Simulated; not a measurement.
# What is wrong with this input? (CaSn)

Someone meant to compute CaSn with PBE, plane waves and PAW and wrote this input.

```yaml
crystal:
  lattice:
    - [2.4137587036, -5.7536516561, 0.0]
    - [2.4137587036, 5.7536516561, 0.0]
    - [0.0, 0.0, 4.38320957]
  atoms:
    - { symbol: Ca, position: [0.1333139, 0.8666861, 0.25] }
    - { symbol: Ca, position: [0.8666861, 0.1333139, 0.75] }
    - { symbol: Sn, position: [0.4156536, 0.5843464, 0.25] }
    - { symbol: Sn, position: [0.5843464, 0.4156536, 0.75] }
basis:
  ecutwfc: 420
kpoints:
  mp_grid: { grid: [10, 10, 10] }
hamiltonian:
  xc: pbe
scf:
  occupations: { method: gaussian, width: 0.1 }
  max_iter: 12
  convergence: { dr2_threshold: "1e-19 eV" }
output:
  forces: true
  stress: true
  eigenvalues: true
```

The program printed (HF is the Harris–Foulkes energy, dr2 the density residual in eV):

```text
Pseudopotential: Ca, paw, valence charge 10, recommended cutoff 420 eV (normal)
Pseudopotential: Sn, paw, valence charge 14, recommended cutoff 420 eV (normal)
Crystal: 4 atoms, lattice volume = 121.747 Å³
Basis set: ecut = 420 eV, 2373 PW (Γ), exchange–correlation on 90×90×60 points (8 copies of the dense FFT grid, shifted against one another)
Bands: 29, of which v1, the nominal top of the filled ones, is band 24 counted from 1 (23 counted from 0)
Symmetry: 8 space group operations
Space group: Cmcm (ITA 63), of the structure as read, at distance tolerance 5.0e-5 Å
k-points: 186 of 1000
Initial density: superposition of atomic densities, corrected by the library's trained network
SCF iter   1: HF=-15684.748075 eV  Δρ=1.39e-3  dr2=6.98e-3
SCF iter   2: HF=-15684.748205 eV  Δρ=8.99e-4  dr2=3.19e-3
SCF iter   3: HF=-15684.747652 eV  Δρ=1.63e-4  dr2=1.02e-4
SCF iter   4: HF=-15684.747640 eV  Δρ=7.71e-5  dr2=1.40e-5
   ...
SCF iter  10: HF=-15684.747659 eV  Δρ=5.35e-8  dr2=5.39e-12
SCF iter  11: HF=-15684.747659 eV  Δρ=1.87e-8  dr2=7.89e-13
SCF iter  12: HF=-15684.747659 eV  Δρ=7.63e-9  dr2=1.48e-13
Error: did not converge after 12 iterations: dr2 = 1.48e-13 (threshold 1.00e-19), under the density mixer `msr1`, which `scf.mixing.algorithm: auto` chose by the deck's other keys (type `scf.mixing.algorithm: msr1` to keep it); raise `scf.max_iter`, which need not help a stalled SCF …
```

Task: What is the cause?
A. An atom listed twice
B. A Hubbard U on a shell that the atom lacks
C. No spin polarisation on a magnet
D. A relaxation cut at too few steps
E. An SCF threshold too tight for the iterations allowed

Result: E. The residual can't fall so far within the iterations allowed. The cure is the default threshold.

Mended input, as a difference:

```diff
 scf:
-  max_iter: 12
-  convergence: { dr2_threshold: "1e-19 eV" }
```

Result of the mended run: a largest force of 0.172 eV/Å, a pressure of 0.47 GPa.

Run times: of two timed runs behind this (inputs of 4 atoms; 1 unconverged or failed), the shorter lasted 9.7 s of wall time and the longer 9.8 s, on 2 threads (processor not recorded). The program was a development build.
